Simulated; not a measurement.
The system is Sn2Pt.

```
Pt Sn
1.0
     0.00000    3.21250    3.21250
     3.21250    0.00000    3.21250
     3.21250    3.21250    0.00000
Pt Sn
1 2
Cartesian
  0.0000 0.0000 0.0000
  4.8187 4.8187 4.8187
  1.6062 1.6062 1.6062
```

Base run:

- Program: an electronic-structure code
- Functional: LDA
- Potentials or basis: built-in PAW
- Cutoff: 420 eV
- Density cutoff: 1680 eV
- k mesh: 5 × 5 × 5
- Occupations: fermi-dirac, width 0.05 eV
- Spin: spin-orbit coupling, no magnetisation

Its results: band gap on the k mesh none (metal or under the smearing width); pressure -1.6 GPa.

Problem. After a change of settings the same cell gave: band gap on the k mesh none (metal or under the smearing width); pressure 0.9 GPa. Which change was it?
A. functional from LDA to r2SCAN; cutoff from 420 eV to 500 eV; density cutoff from 1680 eV to 2000 eV
B. functional from LDA to r2SCAN; cutoff from 420 eV to 500 eV; density cutoff from 1680 eV to 2000 eV; k mesh from 5 × 5 × 5 to 7 × 7 × 7
C. k mesh from 5 × 5 × 5 to 7 × 7 × 7; spin from spin-orbit coupling, no magnetisation to no spin polarisation; potential files from those of the base run to others of the same set
D. functional from LDA to PBEsol

Solution. D.

PBEsol binds less tightly than LDA, so the same cell stands under more pressure.

Caveats: the PAW data sets come from PBE, with cores solved anew for the run's functional, which leaves a small shift of forces and pressure.

Not every run made on this cell is shown here.

Wall times with 3 atoms in the input: LDA band structure, 5.7 s on one thread; LDA band structure with spin-orbit coupling, 70 s on one thread; PBEsol band structure with spin-orbit coupling, 71 s on one thread; r2SCAN band structure with spin-orbit coupling (2 runs), 65 s to 1.9 min each on 1 to 2 threads. They ran on Arm Neoverse V2 or Intel Xeon at 2.3 GHz. This isn't a like-for-like benchmark. The hosts were shared, and the program was a development build.
